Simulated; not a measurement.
## What moves the pressure of HgTe?

```xyz
2
Lattice="0.0000 3.2235 3.2235 3.2235 0.0000 3.2235 3.2235 3.2235 0.0000" Properties=species:S:1:pos:R:3 pbc="T T T"
Hg    0.0000    0.0000    0.0000
Te    4.8353    4.8353    4.8353
```

Atoms are numbered in the order listed.

The cell is COD entry 1539232, as deposited and not checked against the literature; nothing was relaxed.

Computed with DFT, PBE, all-electron LAPW, scalar-relativistic.

The runs use a Γ-centred 9×9×9 k mesh, Fermi–Dirac smearing of 0.05 eV, basis error target 0.5 meV/atom, no spin polarisation.

Spin–orbit coupling is off unless a change turns it on.

In this reference run the pressure is 4.1 GPa (positive in compression). Each change below is made alone, on the same k mesh, with fractional coordinates held unless an atom is moved; x, y and z are the Cartesian axes.

(1) One change shifts the pressure by -0.5 GPa. Which?
A. spin-orbit coupling on
B. functional r2scan
C. functional pbesol
D. z strained by +3 % at fixed volume
E. volume scaled by 0.97
F. functional lda

## Answers

(1) A. The others give: volume scaled by 0.97, +1.8 GPa; z strained by +3 % at fixed volume, 0.0 GPa; functional pbesol, -2.7 GPa; functional lda, -4.3 GPa; functional r2scan, -1.4 GPa.

Time and hardware: 7 timed runs behind this (inputs of 2 atoms) took 31 s to 4.6 min of wall time each (median 48 s), on one thread of Arm Neoverse V2 (where recorded). Launch command of the longest: `dft run input.yaml --threads 1 --pin off --max-ram 2048MiB --backend cpu --events-out ev --progress --plain --runs-dir out`. Some hosts were shared, and the program was a development build.
